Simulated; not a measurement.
## NbP2: how the energy converges with the cutoff

NbP2, P1, a = 4.692 Å, b = 4.695 Å, c = 7.578 Å, α, β, γ = 117.6°, 116.7°, 40.6°. The program: PBEsol, PAW, cutoff varied, Γ-centred 10×10×4 mesh on 6 atoms, Gaussian smearing 0.10 eV; no spin polarisation. Single points at one geometry with displaced atoms, the cutoff alone changed; ΔE is the energy at zero smearing over the run at 600 eV. The runs up to 350 eV lie under the cutoff recommended for these PAW datasets.

```tsv
cutoff (eV)	ΔE (meV/atom)
200	1202.68
250	247.18
300	41.15
350	5.84
420	?
```

Problem. Assume ΔE falls exponentially with the cutoff, fit y = ln ΔE against x, the cutoff in eV, to the other rows, and predict the missing value.

Solution. y = 7.092, 5.510, 3.717, 1.765. Means x = 275.0, y = 4.5210; Σ(Δx)² = 12500, ΣΔxΔy = -444.4; the slope is their ratio. y = 14.30 − 0.03555 x, a factor of ten per 65 eV. At 420 eV this gives ΔE = 0.53 meV/atom. The run gave 0.57, a ratio of 0.93. Between neighbouring rows the decay runs from a factor of ten per 59 eV to one per 73 eV, so one exponential is only a rough guide.

Cost: 6 runs of about 4.7 core-minutes in all, on Intel Xeon Platinum 8259CL (Skylake/Cascade Lake) (shared hosts).